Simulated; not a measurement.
**CdBr2: a single-point run**

Wanted: a converged single-point run for CdBr2, and a check of what comes out. The structure is shown as the input types it.

The COD entry's cell or inner coordinates are ideal or old and differ from later refinements, so a difference from it is no clean test against experiment.

Program: an electronic-structure code. Level of theory: density functional or hybrid calculation with the settings of its input, plane waves (as first typed). These are calculated values, not measurements.

3 further runs of the same task are left out: 3 that didn't finish.

## Step 1: The starting structure

The structure is trigonal, space group R-3m (No. 166). Conventional cell: a = 3.981 Å, b = 3.981 Å, c = 18.848 Å, α = 90.00°, β = 90.00°, γ = 120.00°. Cd (site symmetry -3m) has 6 Br at 2.78 Å as nearest neighbours. Around Br (site symmetry 3m) lie 3 Cd at 2.78 Å.

Structure file:

```cif
data_structure
_symmetry_space_group_name_H-M 'P 1'
_symmetry_Int_Tables_number 1
_cell_length_a 6.6900
_cell_length_b 6.6900
_cell_length_c 6.6900
_cell_angle_alpha 34.620
_cell_angle_beta 34.620
_cell_angle_gamma 34.620
_cell_volume 86.24
loop_
_atom_site_label
_atom_site_type_symbol
_atom_site_fract_x
_atom_site_fract_y
_atom_site_fract_z
_atom_site_occupancy
Cd1 Cd 0.00000 0.00000 0.00000 1
Br1 Br 0.25025 0.25025 0.25025 1
Br2 Br 0.74975 0.74975 0.74975 1
```

## Step 2: The calculation

The input, input.yaml:

```yaml
crystal:
  lattice:
    - [1.9905408211, 1.1492392789, 6.2827940235]
    - [-1.9905408211, 1.1492392789, 6.2827940235]
    - [0.0, -2.2984785578, 6.2827940235]
  atoms:
    - { symbol: Cd, position: [0.0, 0.0, 0.0] }
    - { symbol: Br, position: [0.2502477753, 0.2502477753, 0.2502477753] }
    - { symbol: Br, position: [0.7497522247, 0.7497522247, 0.7497522247] }
kpoints:
  mp_grid: { grid: [6, 6, 6] }
hamiltonian:
  xc: r2scan
scf:
  occupations: { method: fixed }
  n_extra_bands: 4
  max_iter: 74
output:
  forces: true
  stress: true
  eigenvalues: true
basis:
  ecutwfc: 120
```

Started as:

```sh
$ dft run input.yaml --threads 4 --pin off --max-ram 3686MiB --backend cpu --events-out ev --progress --plain --runs-dir out
```

What happens when this is run?

This run ends as converged, with warnings (cutoff below recommended). Its log warns: «basis.ecutwfc = 120 eV is below the records' recommended 500 eV ...»

The suspect setting: basis.ecutwfc is 120. With so few plane waves the basis is incomplete by a wide margin. The potentials' recommended cutoff is 500 eV.

Run again and compare: delete basis.ecutwfc (the default then holds).

Of two timed runs behind this (inputs of 3 atoms), the shorter took 4 s of wall time and the longer 13 s, on 4 threads (processor not recorded). Of these: r2SCAN single point, 13 s. The program was a development build.
